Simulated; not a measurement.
## What is wrong with this input? (Hf2S)

The input below was meant for crystalline Hf2S, with r2SCAN, plane waves and PAW.

```yaml
crystal:
  lattice:
    - [3.3742737662, 0.0, 0.0]
    - [-1.6871368831, 2.9222068008, 0.0]
    - [0.0, 0.0, 11.71740703]
  atoms:
    - { symbol: Hf, position: [0.6666666667, 0.3333333333, 0.89981164] }
    - { symbol: Hf, position: [0.3333333333, 0.6666666667, 0.39981164] }
    - { symbol: Hf, position: [0.6666666667, 0.3333333333, 0.60018836] }
    - { symbol: Hf, position: [0.3333333333, 0.6666666667, 0.10018836] }
    - { symbol: S, position: [0.0, 0.0, 0.75] }
    - { symbol: S, position: [0.0, 0.0, 0.25], spin: 2.0 }
basis:
  ecutwfc: 500
kpoints:
  mp_grid: { grid: [12, 12, 4] }
hamiltonian:
  xc: r2scan
scf:
  occupations: { method: gaussian, width: 0.1 }
output:
  forces: true
  stress: true
  eigenvalues: true
  populations: true
magnetization:
  spin_polarized: false
```

Command:

```bash
dft run input.yaml --threads 1 --pin off --max-ram 2560MiB --backend cpu --events-out ev --progress --plain --runs-dir out
```

The program printed:

```text
Error: inconsistent input (magnetization.spin_polarized): false but per-atom `spin:`, `per_species`, `initial_magnetization`, `magnetic_field`, or `spin_locking` is set
```

Problem. Why did this happen?

Solution. The fault is starting moments without spin polarisation. Moments need two spin channels. The cure is the moments removed, as this run is meant to be without spin (a magnetic crystal would need spin polarisation switched on instead).

The change to the input:

```diff
 crystal:
   atoms:
-    - { symbol: S, position: [0.0, 0.0, 0.25], spin: 2.0 }
+    - { symbol: S, position: [0.0, 0.0, 0.25] }
-magnetization:
-  spin_polarized: false
```

With the mended input the run converges and gives no gap, a largest force of 0.015 eV/Å.

Time of the mended run: 33 s on 1 thread of Intel(R) Xeon(R) 6975P-C (Granite Rapids), with other jobs on the host, peak memory 0.9 GiB.